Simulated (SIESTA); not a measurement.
## BaFeO3 under changes of volume

One of the cells (12.993 Å³/atom); the others are scaled copies at fixed shape and fractional positions:

```
Ba Fe O
1.0
     4.02000    0.00000    0.00000
     0.00000    4.02000    0.00000
     0.00000    0.00000    4.02000
Ba Fe O
1 1 3
Direct
  0.00000 0.00000 0.00000
  0.50000 0.50000 0.50000
  0.50000 0.00000 0.50000
  0.00000 0.50000 0.50000
  0.50000 0.50000 0.00000
```

```yaml
Program: SIESTA 5.4.2
Functional: LDA
Potentials_or_basis: PseudoDojo 0.4 standard (LDA files)
Basis: DZP (energy shift 0.003 Ry; two zetas on semicore shells; d shell added on Ba)
Grid_cutoff: 800 Ry
Energy_shift: 0.003 Ry
k_mesh: 5 × 5 × 5
Occupations: fermi-dirac, width 0.05 eV
Spin: collinear spin, ferromagnetic start
Starting_moments: "[0.0, 3.0, 0.0, 0.0, 0.0] μB"
```

```tsv
volume (Å³/atom)	energy over the lowest point (meV/atom)	pressure (GPa)	moment (μB per cell)
12.213	0.00	-8.5	3.63
12.473	15.22	-11.0	3.72
12.733	34.93	-13.5	3.74
12.993	58.57	-15.7	3.75
13.253	85.69	-17.7	3.76
13.513	115.77	-19.3	3.76
13.773	?	?	?
```

Question: What does the run at 13.773 Å³/atom give?

Answer: Energy over the lowest point 148.53 meV/atom; pressure -20.9 GPa; moment 3.77 μB per cell.

Worked out: A Birch-Murnaghan fit of order 3 (a polynomial in V^(-2/3)) to the other rows has no minimum within the range. It gives 148.49 meV/atom at 13.773 Å³/atom, against the run's 148.53, and -dE/dV = -20.9 GPa, against -20.9. A parabola through the other rows of the moment, of slope -0.15 μB per Å³/atom there, extrapolates to 3.72 μB, against the run's 3.77.

Energies are extrapolated to zero smearing.

Caveats: this set's barium file shifts pressures by up to 1 GPa against other sets; short orbitals over semicore shells can move pressures by several GPa; the basis of atomic orbitals isn't converged, which shifts pressures, moduli and gaps; a cell with one magnetic atom can't hold antiferromagnetic order, which such compounds often take.

Run times: 6 of the runs behind this (LDA single point; inputs of 5 atoms) took 2.4 to 2.9 min of wall time each (median 2.5 min), on one thread of Intel Xeon 6975P-C (Granite Rapids). Launch command of the longest: `siesta BaFeO3.fdf > BaFeO3.out 2>&1`. The hosts were shared, so the times are rough.
